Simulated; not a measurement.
# LiAlSi₂H₂O₇ — 27Al NMR of the central transition

Cell: a Materials Project structure (computed, not necessarily an observed phase).

```
Li Al Si H O
1.0
     4.99206    0.00000    0.00000
    -0.00699    7.70566    0.00000
    -0.01396   -3.59497    7.92217
Li Al Si H O
2 2 4 4 14
Direct
  0.86897 0.12467 0.30061
  0.36689 0.85383 0.68835
  0.87435 0.06299 0.62023
  0.36718 0.09319 0.09997
  0.30152 0.51382 0.10874
  0.37508 0.93733 0.38050
  0.80255 0.49709 0.89669
  0.86733 0.90300 0.89354
  0.67544 0.46286 0.48559
  0.79644 0.45746 0.32010
  0.17355 0.51365 0.51590
  0.29921 0.52921 0.68394
  0.32995 0.56709 0.59114
  0.18636 0.95764 0.91318
  0.83428 0.67454 0.84156
  0.73961 0.94122 0.73654
  0.89129 0.30689 0.73995
  0.19729 0.97123 0.54838
  0.24292 0.04237 0.26847
  0.70912 0.02686 0.07017
  0.33450 0.33595 0.15773
  0.98691 0.53684 0.06469
  0.39486 0.70614 0.26988
  0.67820 0.01918 0.43845
  0.48583 0.49089 0.94500
  0.83062 0.41363 0.40889
```

Atoms are numbered from 1 in the order listed; like atoms form one site, named after its first atom.

All values are calculated (DFT, r2SCAN, plane waves and PAW, scalar-relativistic, 500 eV cutoff, Γ-centred 5×3×3 k-points, Fermi–Dirac smearing 0.02 eV), not measured.

27Al has I = 5/2 and Q = 146.6 mb (Pyykkö 2018); at 7.05 T its Larmor frequency is ν₀ = 78.3 MHz. Only the quadrupole interaction is simulated: positions count from each site's isotropic chemical shift, and J coupling is left out, as are shift anisotropy and dipolar coupling, which fast spinning averages.

Task: Give C_Q, η, the quadrupolar product P_Q = |C_Q|(1 + η²/3)^½, the second-order isotropic shift and the breadth of the pattern (fast magic-angle spinning) for each Al site.

Result: 

```tsv
site	first shell	C_Q (MHz)	η	P_Q (MHz)	δ_QIS (ppm)	breadth (kHz)
Al3	4 O at 1.73–1.77 Å	-3.04	0.36	3.10	-9.42	1.70
Al4	4 O at 1.73–1.78 Å	-3.15	0.46	3.26	-10.4	1.89
```

δ_QIS = −(ν_Q²/30ν₀²)[I(I+1) − 3/4](1 + η²/3) × 10⁶ ppm with ν_Q = 3|C_Q|/[2I(2I−1)]; it falls as 1/B₀² in ppm, and the breadth as 1/B₀ in kHz.

At this cell the principal stresses reach 5 GPa in size with r2SCAN, which can matter for small gradients. The largest force is 0.6 eV/Å, so the atoms aren't at the calculated equilibrium and relaxing them would move these values. With these PAW files V_zz is typically within 2 to 3 % of all-electron values, but misses above 10 % occur on Al.

Hardware: 1 thread of Intel Xeon Processor @ 2.50GHz (Skylake/Cascade Lake) (x86_64; 62 cores open to the job, memory cap 3.0 GiB, no GPU), a shared host with a load of 0.9 a core. Wall time 5.6 min, CPU time 5.6 min, peak memory 1.3 GiB.
